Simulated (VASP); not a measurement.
# CuRhO2 (R-3m) in VASP: further runs

The runs below take CuRhO2 through single point, with LDA+U.

Program: VASP 6.6.1. These are calculated values, not measurements. Logs are shortened: lines on timing, memory, paths and dates and some standing lists are left out, and cuts for length are marked.

## 1. Starting point

The structure is trigonal, space group R-3m (No. 166). Conventional cell: a = 3.075 Å, b = 3.075 Å, c = 17.165 Å, α = 90.00°, β = 90.00°, γ = 120.00°. Cu (site symmetry -3m) is surrounded by 2 O at 1.91 Å. Around Rh (site symmetry -3m) lie 6 O at 2.02 Å. Around O (site symmetry 3m) lie 1 Cu at 1.91 Å and 3 Rh at 2.02 Å.

## 2. Single point, LDA+U, collinear spin, typed start

Contents of INCAR:

```
  PREC = Accurate
  ENCUT = 520
  EDIFF = 1E-7
  ISMEAR = 0
  SIGMA = 0.05
  LREAL = False
  LASPH = True
  NELM = 150
  ALGO = Normal
  ISIF = 2
  LWAVE = False
  LCHARG = False
  ISPIN = 2
  MAGMOM = 0 4 0 0
  LORBIT = 11
  LMAXMIX = 4
  LDAU = True
  LDAUTYPE = 1
  LDAUL = -1 2 -1
  LDAUU = 0 8 0
  LDAUJ = 0 0.5 0
  LDAUPRINT = 1
  GGA = CA
  NBANDS = 31
```

Contents of KPOINTS:

```
Automatic mesh
0
Gamma
  7 7 7
```

Contents of POSCAR:

```
CuRhO2
1.0
    1.5375003900      0.8876762600      5.7216699300
   -1.5375003900      0.8876762600      5.7216699300
    0.0000000000     -1.7753525300      5.7216699300
Cu Rh O
1 1 2
Direct
    0.0000000000      0.0000000000      0.0000000000
    0.5000000000      0.5000000000      0.5000000000
    0.1110000000      0.1110000000      0.1110000000
    0.8890000000      0.8890000000      0.8890000000
```

Potentials or basis: VASP PAW LDA potentials, release 64 (Cu, Rh_pv, O).

Started as:

```sh
cat potpaw_LDA.64/Cu/POTCAR potpaw_LDA.64/Rh_pv/POTCAR potpaw_LDA.64/O/POTCAR > POTCAR
mpirun -np 1 vasp_std > vasp.out
```

OUTCAR:

```text
PREC = Accurate
   ENCUT = 520
   EDIFF = 1E-7
   ISMEAR = 0
   LREAL = False
   LASPH = True
   NELM = 150
   ISIF = 2
   ISPIN = 2
   LORBIT = 11
   GGA = CA

 ion  position               nearest neighbor table
   1  0.000  0.000  0.000-   3 1.91   4 1.91
   2  0.500  0.500  0.500-   3 2.02   4 2.02   3 2.02   3 2.02   4 2.02   4 2.02
   3  0.111  0.111  0.111-   1 1.91   2 2.02   2 2.02   2 2.02
   4  0.889  0.889  0.889-   1 1.91   2 2.02   2 2.02   2 2.02

  LATTYP: Found a trigonal (rhomboedric) cell.
 ALAT       =     5.9907748564
 COS(alpha) =     0.8682670348

  Lattice vectors:

 A1 = (   1.5375003900,   0.8876762600,   5.7216699300)
 A2 = (  -1.5375003900,   0.8876762600,   5.7216699300)
 A3 = (   0.0000000000,  -1.7753525300,   5.7216699300)

Analysis of symmetry for initial positions (statically):
=====================================================================
 Subroutine PRICEL returns:
 Original cell was already a primitive cell.

 Routine SETGRP: Setting up the symmetry group for a
 trigonal (rhombohedral) supercell.

 Subroutine GETGRP returns: Found 12 space group operations
 (whereof 12 operations were pure point group operations)
 out of a pool of 12 trial point group operations.

The static configuration has the point symmetry D_3d.

Analysis of symmetry for dynamics (positions and initial velocities):
=====================================================================
 Subroutine PRICEL returns:
 Original cell was already a primitive cell.

 Routine SETGRP: Setting up the symmetry group for a
 trigonal (rhombohedral) supercell.

 Subroutine GETGRP returns: Found 12 space group operations
 (whereof 12 operations were pure point group operations)
 out of a pool of 12 trial point group operations.

The dynamic configuration has the point symmetry D_3d.

Analysis of structural, dynamic, and magnetic symmetry:
=====================================================================
 Subroutine PRICEL returns:
 Original cell was already a primitive cell.

 Routine SETGRP: Setting up the symmetry group for a
 trigonal (rhombohedral) supercell.

 Subroutine GETGRP returns: Found 12 space group operations
 (whereof 12 operations were pure point group operations)
 out of a pool of 12 trial point group operations.

The overall configuration has the point symmetry D_3d.

 Subroutine INISYM returns: Found 12 space group operations
 (whereof 12 operations are pure point group operations),
 and found     1 'primitive' translations

----------------------------------------------------------------------------------------

                                     Primitive cell

  volume of cell :      46.8537

  direct lattice vectors                    reciprocal lattice vectors
     1.537500390  0.887676260  5.721669930     0.325203170  0.187756138  0.058258050
    -1.537500390  0.887676260  5.721669930    -0.325203170  0.187756138  0.058258050
     0.000000000 -1.775352530  5.721669930     0.000000000 -0.375512275  0.058258050

  length of vectors
     5.990774856  5.990774856  5.990774858     0.380004565  0.380004565  0.380004565

  position of ions in fractional coordinates (direct lattice)
     0.000000000  0.000000000  0.000000000
     0.500000000  0.500000000  0.500000000
     0.111000000  0.111000000  0.111000000
     0.889000000  0.889000000  0.889000000

  ion indices of the primitive-cell ions
   primitive index   ion index
                 1           1
                 2           2
                 3           3
                 4           4

[... 82 lines left out ...]
   NELECT =      38.0000    total number of electrons
   NUPDOWN=      -1.0000    fix difference up-down
   EMIN   =  10.00;   EMAX   =-10.00  energy-range for DOS
   EFERMI =   0.00;   METHOD = LEGACY
   ISMEAR =     0;   SIGMA  =   0.05  broadening in eV -4-tet -1-fermi 0-gaus
   EFERMI_NEDOS =   21; number of points for ismear=-14 and -15
   IALGO  =     38    algorithm
   IMIX   =      4    mixing-type and parameters
     AMIX     =   0.40;   BMIX     =  1.00
     AMIX_MAG =   1.60;   BMIX_MAG =  1.00
  volume/ion in A,a.u.               =      11.71        79.05
  Fermi-wavevector in a.u.,A,eV,Ry     =   1.526704  2.885051 31.712785  2.330824
  Thomas-Fermi vector in A             =   2.634701
   LORBIT       =     11    0 simple, 1 ext, 2 COOP (PROOUT), +10 PAW based schemes
 LDA+U is selected, type is set to LDAUTYPE =  1
   angular momentum for each species LDAUL =    -1    2   -1
   U (eV)           for each species LDAUU =   0.0  8.0  0.0
   J (eV)           for each species LDAUJ =   0.0  0.5  0.0
   GGA     = CA    functional components
   LHFCALC =     F    Hartree Fock is set to
   AEXX    =    0.0000 exact exchange contribution
   IVDW    =     0    specifies the selected vdW correction
   LEPSILON=     F    determine dielectric tensor
   LRPA    =     F    only Hartree local field effects (RPA)
 spin polarized calculation
 Gauss-broadening in eV      SIGMA  =   0.05
  energy-cutoff  :      520.00
  volume of cell :       46.85
 maximum number of plane-waves:      1273
 NGX is ok and might be reduce to    48
   NGX = 23   NGY = 23   NGZ = 23

 number of electron      37.9999998 magnetization      -0.0001967

atom =   2  type =  2  l = 2

 onsite density matrix

spin component  1

  0.7311  0.0000  0.0000  0.2819 -0.0000
  0.0000  0.5987 -0.0000 -0.0000  0.2819
  0.0000 -0.0000  0.9492  0.0000 -0.0000
  0.2819 -0.0000  0.0000  0.5987  0.0000
 -0.0000  0.2819 -0.0000  0.0000  0.7311

spin component  2

  0.7311  0.0000  0.0000  0.2819 -0.0000
  0.0000  0.5987 -0.0000  0.0000  0.2819
  0.0000 -0.0000  0.9491  0.0000 -0.0000
  0.2819  0.0000  0.0000  0.5987  0.0000
 -0.0000  0.2819 -0.0000  0.0000  0.7311

 occupancies and eigenvectors

  o =  0.3753  v =  0.0000  0.0000  0.0000  0.0000  0.0000  0.0000 -0.7838 -0.0000  0.0000  0.6211      0.0000  0.0000  0.0000  0.0000  0.0000  0.0000  0.0000  0.0000  0.0000  0.0000
  o =  0.3753  v =  0.0000  0.0000  0.0000  0.0000  0.0000 -0.6211  0.0000  0.0000  0.7838 -0.0000      0.0000  0.0000  0.0000  0.0000  0.0000  0.0000  0.0000  0.0000  0.0000  0.0000
  o =  0.3754  v =  0.0000 -0.7838 -0.0000 -0.0000  0.6211  0.0000  0.0000  0.0000  0.0000  0.0000      0.0000  0.0000  0.0000  0.0000  0.0000  0.0000  0.0000  0.0000  0.0000  0.0000
  o =  0.3754  v = -0.6211  0.0000  0.0000  0.7838 -0.0000  0.0000  0.0000  0.0000  0.0000  0.0000      0.0000  0.0000  0.0000  0.0000  0.0000  0.0000  0.0000  0.0000  0.0000  0.0000
  o =  0.9491  v =  0.0000  0.0000  0.0000  0.0000  0.0000  0.0000 -0.0000 -1.0000  0.0000 -0.0000      0.0000  0.0000  0.0000  0.0000  0.0000  0.0000  0.0000  0.0000  0.0000  0.0000
  o =  0.9492  v =  0.0000 -0.0000 -1.0000  0.0000 -0.0000  0.0000  0.0000  0.0000  0.0000  0.0000      0.0000  0.0000  0.0000  0.0000  0.0000  0.0000  0.0000  0.0000  0.0000  0.0000
  o =  0.9544  v = -0.7838  0.0000 -0.0000 -0.6211  0.0000  0.0000  0.0000  0.0000  0.0000  0.0000      0.0000  0.0000  0.0000  0.0000  0.0000  0.0000  0.0000  0.0000  0.0000  0.0000
  o =  0.9544  v =  0.0000  0.6211 -0.0000  0.0000  0.7838  0.0000  0.0000  0.0000  0.0000  0.0000      0.0000  0.0000  0.0000  0.0000  0.0000  0.0000  0.0000  0.0000  0.0000  0.0000
  o =  0.9545  v =  0.0000  0.0000  0.0000  0.0000  0.0000 -0.7838  0.0000 -0.0000 -0.6211  0.0000      0.0000  0.0000  0.0000  0.0000  0.0000  0.0000  0.0000  0.0000  0.0000  0.0000
  o =  0.9545  v =  0.0000  0.0000  0.0000  0.0000  0.0000  0.0000  0.6211 -0.0000 -0.0000  0.7838      0.0000  0.0000  0.0000  0.0000  0.0000  0.0000  0.0000  0.0000  0.0000  0.0000

 number of electron      37.9999998 magnetization       0.0001342

 Free energy of the ion-electron system (eV)
  ---------------------------------------------------
  ext. energy  EPLUGINS =         0.00000000
  ---------------------------------------------------
  free energy    TOTEN  =       -22.27203759 eV

  energy without entropy =      -22.27203759  energy(sigma->0) =      -22.27203759

 E-fermi :   5.4722     XC(G=0): -12.1258

 val. band max:        5.2367701675   @ k =  -0.4286   0.4286   0.0000
 cond. band min:       7.0183133407   @ k =   0.4286   0.4286   0.1429
 fundamental gap:      1.7815431732
 Fermi energy:         5.4722045245

 spin component 1

 k-point     1 :       0.0000    0.0000    0.0000
  band No.  band energies     occupation
      1     -40.5804      1.00000
      2     -40.5804      1.00000
      3     -40.3914      1.00000
      4     -14.1274      1.00000
      5     -12.3932      1.00000
      6      -3.1700      1.00000
[... 1625 lines left out ...]
     30      23.8806      0.00000
     31      25.4294      0.00000

 [... further k-points ...]

------------------------ aborting loop because EDIFF is reached ----------------------------------------

  FORCE on cell =-STRESS in cart. coord.  units (eV):
  Direction    XX          YY          ZZ          XY          YZ          ZX
  --------------------------------------------------------------------------------------
  -------------------------------------------------------------------------------------
  Total       -0.9456446     -0.9456446     -3.9846622      0.0000000      0.0000000      0.0000000
  in kB      -32.3366226    -32.3366225   -136.2568030      0.0000000      0.0000001      0.0000000
  external PRESSURE =     -66.9766827 kB  Pullay stress =       0.0000000 kB

 VOLUME and BASIS-vectors are now :
 -----------------------------------------------------------------------------
  energy-cutoff  :      520.00
  volume of cell :       46.85
      direct lattice vectors                 reciprocal lattice vectors
     1.537500390  0.887676260  5.721669930     0.325203170  0.187756138  0.058258050
    -1.537500390  0.887676260  5.721669930    -0.325203170  0.187756138  0.058258050
     0.000000000 -1.775352530  5.721669930     0.000000000 -0.375512275  0.058258050

 POSITION                                       TOTAL-FORCE (eV/Angst)
 -----------------------------------------------------------------------------------
      0.00000      0.00000      0.00000         0.000000     -0.000000      0.000000
      0.00000     -0.00000      8.58250         0.000000     -0.000000      0.000000
      0.00000     -0.00000      1.90532         0.000000      0.000000     -1.642567
      0.00000     -0.00000     15.25969         0.000000     -0.000000      1.642567
 -----------------------------------------------------------------------------------
    total drift:                               -0.000000      0.000000     -0.000000

  FREE ENERGIE OF THE ION-ELECTRON SYSTEM (eV)
  ---------------------------------------------------
  free  energy   TOTEN  =       -22.2720375881 eV

  energy  without entropy=      -22.2720375881  energy(sigma->0) =      -22.27203759

 total charge

# of ion       s       p       d       tot
------------------------------------------
    1        0.412   0.267   9.211   9.890
    2        0.355   6.342   7.161  13.858
    3        1.536   3.452   0.000   4.988
    4        1.536   3.452   0.000   4.988
--------------------------------------------------
tot          3.839  13.513  16.372  33.724

 magnetization (x)

# of ion       s       p       d       tot
------------------------------------------
    1       -0.000  -0.000  -0.000  -0.000
    2        0.000  -0.000   0.000   0.000
    3       -0.000  -0.000   0.000  -0.000
    4       -0.000  -0.000   0.000  -0.000
--------------------------------------------------
tot         -0.000  -0.000   0.000   0.000
```

Run time: 7.7 min. Hardware: 1 thread of AMD EPYC 9R45 (Zen 5), shared host; peak memory 0.32 GiB.

Results:

- Free energy: -22.2720 eV
- Pressure: -6.7 GPa
- Largest force: 1.643 eV/Å
- Band gap on the k mesh: 1.78 eV, indirect (least direct gap 2.41 eV)
- Net moment: 0.00 μB per cell
- Valence electrons inside the program's atomic spheres: Cu 9.89; Rh 13.86; O 4.99

Forces on the atoms (eV/Å):
```
Cu   0.000  0.000  0.000
Rh   0.000  0.000  0.000
O    0.000  0.000 -1.643
O    0.000  0.000  1.643
```

Stress tensor (GPa, compression positive):
```
 -3.23   0.00   0.00
  0.00  -3.23   0.00
  0.00   0.00 -13.63
```

Eigenvalues of the final occupation matrices:
```tsv
site	spin	trace	eigenvalues
site 2 d	1	3.61	0.38 0.38 0.95 0.95 0.95
site 2 d	2	3.61	0.38 0.38 0.95 0.95 0.95
```

Caveat: an odd mesh through Γ misses points on the zone boundary, where band edges often lie; forces of over 1 eV/Å show positions far from the minimum, so gaps and moduli don't describe the material at rest.

## 3. Single point, LDA+U, collinear spin, twin_end start

Contents of INCAR:

```
ALGO = Normal
EDIFF = 1E-6
ENCUT = 520
ISIF = 2
ISMEAR = 0
ISPIN = 2
LASPH = T
LCHARG = F
LDAU = T
LDAUJ = 0 0.5 0
LDAUL = -1 2 -1
LDAUPRINT = 1
LDAUTYPE = 1
LDAUU = 0 8 0
LMAXMIX = 4
LORBIT = 11
LREAL = F
LWAVE = F
MAGMOM = 0 1.64 0.02 0.02
NBANDS = 31
NELM = 150
PREC = Accurate
SIGMA = 0.05
```

Contents of KPOINTS:

```
k-points
0
Gamma
  7 7 7
```

POSCAR is that of step 2.

Potentials or basis: VASP PAW LDA potentials, release 64 (Cu, Rh_pv, O).

Started as:

```sh
cat potpaw_LDA.64/Cu/POTCAR potpaw_LDA.64/Rh_pv/POTCAR potpaw_LDA.64/O/POTCAR > POTCAR
mpirun -np 1 vasp_std > vasp.out
```

Run time: 6 min. Hardware: 1 thread of AMD EPYC 9R45 (Zen 5), shared host; peak memory 0.31 GiB.

Results (log left out):

| Quantity | Value |
| --- | --- |
| Free energy | -22.2720 eV |
| Pressure | -6.6 GPa |
| Largest force | 1.642 eV/Å |
| Band gap on the k mesh | 1.78 eV, indirect (least direct gap 2.41 eV) |
| Net moment | 0.00 μB per cell |
| Valence electrons inside the program's atomic spheres | Cu 9.89; Rh 13.86; O 4.99 |

Forces on the atoms (eV/Å):
```
Cu   0.000  0.000  0.000
Rh   0.000  0.000  0.000
O    0.000  0.000 -1.642
O    0.000  0.000  1.642
```

Stress tensor (GPa, compression positive):
```
 -3.13   0.00   0.00
  0.00  -3.13   0.00
  0.00   0.00 -13.51
```

Levels at points of the mesh, in eV from the valence-band top:
Spin up:
```tsv
k point	band 15	band 16	band 17	band 18	band 19	band 20	band 21	band 22	band 23	band 24
(0.00, 0.00, 0.00)	-2.04	-1.41	-1.41	-1.14	-1.14	2.31	4.25	4.25	7.08	8.85
```
Spin down:
```csv
k point,band 16,band 17,band 18,band 19,band 20,band 21,band 22,band 23
"(0.00, 0.00, 0.00)",-1.40,-1.40,-1.14,-1.14,2.31,4.24,4.24,7.08
```

Eigenvalues of the final occupation matrices:
```csv
site,spin,trace,eigenvalues
site 2 d,1,3.61,0.38 0.38 0.95 0.95 0.95
site 2 d,2,3.61,0.38 0.38 0.95 0.95 0.95
```

Caveat: an odd mesh through Γ misses points on the zone boundary, where band edges often lie; forces of over 1 eV/Å show positions far from the minimum, so gaps and moduli don't describe the material at rest.
